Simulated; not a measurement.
H-2 nuclear quadrupole resonance in NaPH4O5

Cell: a computed structure from the Materials Project (it need not be an observed phase), taken as it stands.

```
CELL_PARAMETERS angstrom
7.64629 0.00000 0.00000
0.00000 7.87714 0.00000
0.00000 0.00000 7.55653
ATOMIC_POSITIONS crystal
Na 0.50408 0.48551 0.98348
Na 0.99592 0.98551 0.48348
Na 0.00407 0.01449 0.98348
Na 0.49593 0.51449 0.48348
H 0.18977 0.72834 0.21152
H 0.81023 0.27166 0.71152
H 0.78437 0.33917 0.34124
H 0.28437 0.16083 0.34124
H 0.27662 0.90505 0.22798
H 0.31023 0.22834 0.71152
H 0.22338 0.40505 0.72798
H 0.94822 0.60339 0.46381
H 0.72338 0.09495 0.72798
H 0.55178 0.10339 0.96381
H 0.68977 0.77166 0.21152
H 0.05178 0.39661 0.96381
H 0.71563 0.83917 0.84124
H 0.77662 0.59495 0.22798
H 0.21563 0.66083 0.84124
H 0.44822 0.89661 0.46381
P 0.38001 0.87867 0.74547
P 0.11999 0.37867 0.24547
P 0.88001 0.62133 0.74547
P 0.61999 0.12133 0.24547
O 0.77296 0.00040 0.23542
O 0.57070 0.19709 0.05555
O 0.16177 0.85094 0.21239
O 0.83771 0.78729 0.85642
O 0.22704 0.99960 0.73542
O 0.04803 0.54649 0.82702
O 0.33823 0.35094 0.71239
O 0.07070 0.30291 0.05555
O 0.83823 0.14906 0.71239
O 0.27296 0.49960 0.23542
O 0.95197 0.45351 0.32702
O 0.72704 0.50040 0.73542
O 0.54803 0.95351 0.82702
O 0.33771 0.71271 0.85642
O 0.92930 0.69709 0.55555
O 0.16229 0.21271 0.35642
O 0.42930 0.80291 0.55555
O 0.66177 0.64906 0.21239
O 0.66229 0.28729 0.35642
O 0.45197 0.04649 0.32702
```

Atom numbers follow the list; atoms alike are taken as one site, whose name carries the number of the first.

All values are calculated (DFT, PBE, plane waves and PAW, scalar-relativistic, 420 eV cutoff, Γ-centred 3×3×3 k-points, Fermi–Dirac smearing 0.02 eV), not measured.

H-2: I = 1, Q = 2.858 mb (year-2017 value). Static lattice, zero field.

Task: At which frequencies do the H-2 NQR lines lie?

Result: For I = 1 the lines are ν± = (3/4)|C_Q|(1 ± η/3) and ν₀ = |C_Q|η/2.

```json
{"site": "H5", "atoms": "5, 6, 10, 15", "V_zz (10²¹ V/m²)": "3.38", "C_Q (MHz)": "0.234", "η": "0.13", "line frequencies (MHz)": "0.0152, 0.168, 0.183"}
{"site": "H7", "atoms": "7, 8, 17, 19", "V_zz (10²¹ V/m²)": "2.19", "C_Q (MHz)": "0.151", "η": "0.14", "line frequencies (MHz)": "0.0105, 0.108, 0.119"}
{"site": "H9", "atoms": "9, 11, 13, 18", "V_zz (10²¹ V/m²)": "3.60", "C_Q (MHz)": "0.248", "η": "0.12", "line frequencies (MHz)": "0.0150, 0.179, 0.194"}
{"site": "H12", "atoms": "12, 14, 16, 20", "V_zz (10²¹ V/m²)": "2.26", "C_Q (MHz)": "0.156", "η": "0.12", "line frequencies (MHz)": "0.00940, 0.112, 0.122"}
```

At H5, H7, H9 and H12 V_zz points along its bond to O (within 3°) in each case.

The lattice is static: at room temperature water may turn and average the couplings of its hydrogen.

The run took 1.7 min of wall time (1.7 min of CPU time) and 0.9 GiB at its peak, on 1 thread of Arm Neoverse V1 (aarch64; 8 cores open to the job, memory cap 2.5 GiB, no GPU), a shared host with a load of 4.2 a core.
